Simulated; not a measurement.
Crystal: LaSe.

```
CELL_PARAMETERS angstrom
0.00000 3.03000 3.03000
3.03000 0.00000 3.03000
3.03000 3.03000 0.00000
ATOMIC_POSITIONS crystal
La 0.00000 0.00000 0.00000
Se 0.50000 0.50000 0.50000
```

- Program: an electronic-structure code
- Task: relaxation of cell and atoms
- Functional: HF
- Potentials or basis: built-in PAW
- Cutoff: 420 eV (not typed: the program's choice for these potentials)
- k mesh: 4 × 4 × 4
- Occupations: fermi-dirac, width 0.05 eV
- Spin: no spin polarisation

At the start: volume 27.82 Å³/atom.

**Question.** Where does the relaxation end?

**Answer.** It ends after 5 steps and the volume is 31.01 Å³/atom (+11.5 %); space group Fm-3m (No. 225, to 0.05 Å).

Step by step:
| step | energy change (eV) | largest force (eV/Å) | volume (Å³) |
| --- | --- | --- | --- |
| 1 | 0.0000 | 0.0000 | 55.64 |
| 2 | -0.1463 | 0.0000 | 64.18 |
| 3 | -0.1605 | 0.0000 | 62.40 |
| 4 | -0.1610 | 0.0000 | 62.02 |
| 5 | -0.1628 | 0.0000 | 62.02 |

Final structure:
```
La Se
1.0
     0.00000    3.14165    3.14165
     3.14165    0.00000    3.14165
     3.14165    3.14165    0.00000
La Se
1 1
Direct
  0.00000 0.00000 0.00000
  0.50000 0.50000 0.50000
```

Caveat: the k mesh is coarse (spacing up to 0.45 Å⁻¹), so the values aren't converged, least of all with exact exchange; the magnetic or orbital state may not be the lowest; the plane-wave basis is chosen anew once the cell has moved, so the energies of steps on either side of that aren't comparable; the volume moved by +11 % from the deposited cell, more than functionals usually miss; the PAW data sets come from PBE, with cores solved anew for the run's functional, which leaves a small shift of forces and pressure.

Run time: the HF cell relaxation behind this (2 atoms in its input) took 76 s of wall time on one NVIDIA H100 GPU, with 2 threads of AMD EPYC 7R13 (Zen 3). The host was shared, and the program was a development build.
